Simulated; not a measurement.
ZrO2 with Nb replacing Zr — gradients around a point defect

Defect: Nb replacing Zr, cell charge +1, 24 atoms; a supercell of ZrO2 (fluorite type, Fm-3m) built from a structure deposited in the COD, with the ions relaxed around the defect (PBE).

```cif
data_Zr7NbO16
_symmetry_space_group_name_H-M 'Fm-3m'
_symmetry_Int_Tables_number 225
_cell_length_a 10.1400
_cell_length_b 10.1400
_cell_length_c 10.1400
_cell_angle_alpha 90.000
_cell_angle_beta 90.000
_cell_angle_gamma 90.000
loop_
_atom_site_label
_atom_site_type_symbol
_atom_site_symmetry_multiplicity
_atom_site_Wyckoff_symbol
_atom_site_fract_x
_atom_site_fract_y
_atom_site_fract_z
Nb Nb 4 a 0.0000 0.0000 0.0000
Zr2 Zr 24 d 0.2500 0.2500 0.0000
Zr8 Zr 4 b 0.5000 0.5000 0.5000
O9 O 32 f 0.1212 0.1212 0.1212
O12 O 32 f 0.6263 0.3737 0.3737
```

One atom of each set is listed; the run and its k-mesh use a cell of 24 atoms with edges of 7.17, 7.17, 7.17 Å.

Computed with an electronic-structure code: DFT, PBE, plane waves and PAW, scalar-relativistic, 420 eV cutoff, Γ-centred 3×3×3 k-points, Fermi–Dirac smearing 0.01 eV, cell charge +1.

C_Q = eQV_zz/h, which is 24.18 MHz for Q = 1 b and V_zz = 10²¹ V/m²; η = (V_xx − V_yy)/V_zz.

Moments used: Q(93Nb) = -320.0 mb; Q(17O) = -25.58 mb; Q(91Zr) = -176.0 mb.

**Question.** List the sites by distance from the defect with their parameters.

**Answer.** The run is not spin-polarised.

```json
{"site": "Nb", "atoms alike": "1", "distance (Å)": "0.00", "to the next image (Å)": "7.17", "V_zz (10²¹ V/m²)": "0.00", "η": "–", "C_Q (MHz)": "0"}
{"site": "O9", "atoms alike": "8", "distance (Å)": "2.13", "to the next image (Å)": "5.57", "V_zz (10²¹ V/m²)": "1.92", "η": "0.00", "C_Q (MHz)": "-1.18"}
{"site": "Zr2", "atoms alike": "6", "distance (Å)": "3.59", "to the next image (Å)": "3.59", "V_zz (10²¹ V/m²)": "-2.03", "η": "0.23", "C_Q (MHz)": "8.65"}
{"site": "O12", "atoms alike": "8", "distance (Å)": "4.20", "to the next image (Å)": "4.20", "V_zz (10²¹ V/m²)": "0.75", "η": "0.00", "C_Q (MHz)": "-0.467"}
{"site": "Zr8", "atoms alike": "1", "distance (Å)": "5.07", "to the next image (Å)": "5.07", "V_zz (10²¹ V/m²)": "0.00", "η": "–", "C_Q (MHz)": "0"}
```

In the pure host every site is cubic and has no gradient, so all of these come from the defect and its images.

The impurity has 8 O at 2.13 Å.

The defect repeats with the cell of 24 atoms, so it feels its images. Zr2, O12 and Zr8 lie about as near to a second image as to the first, so V_zz and η there (zeros too) aren't those beside a lone defect. The relaxation keeps the site symmetry m-3m of the start, so the impurity can't leave its site; a start off the site could end lower. This high-symmetry form of ZrO2 is unstable when cold, to shifts of the oxygen columns, towards the tetragonal form. The symmetry of the cell holds that distortion back, wholly or in part, and it would change the field gradients, the more the larger the distortion. A uniform background compensates the cell's charge. Without spin–orbit coupling (the program notes it for Nb and Zr) the gradients can shift by some per cent, and by up to a factor of two, as the program warns. The cell keeps the host's lattice, and with the defect in it the PBE pressure is 6 GPa (in a charged cell this depends on the convention for the mean potential).

Timing: a run of the calculation behind this (24 atoms in its input) took 55 s of wall time on one thread of Arm Neoverse V1. Command: `dft run input.yaml --threads 1 --pin off --max-ram 2560MiB --backend cpu --events-out ev --progress --plain --runs-dir out`. The machine was shared, and the program was a development build.
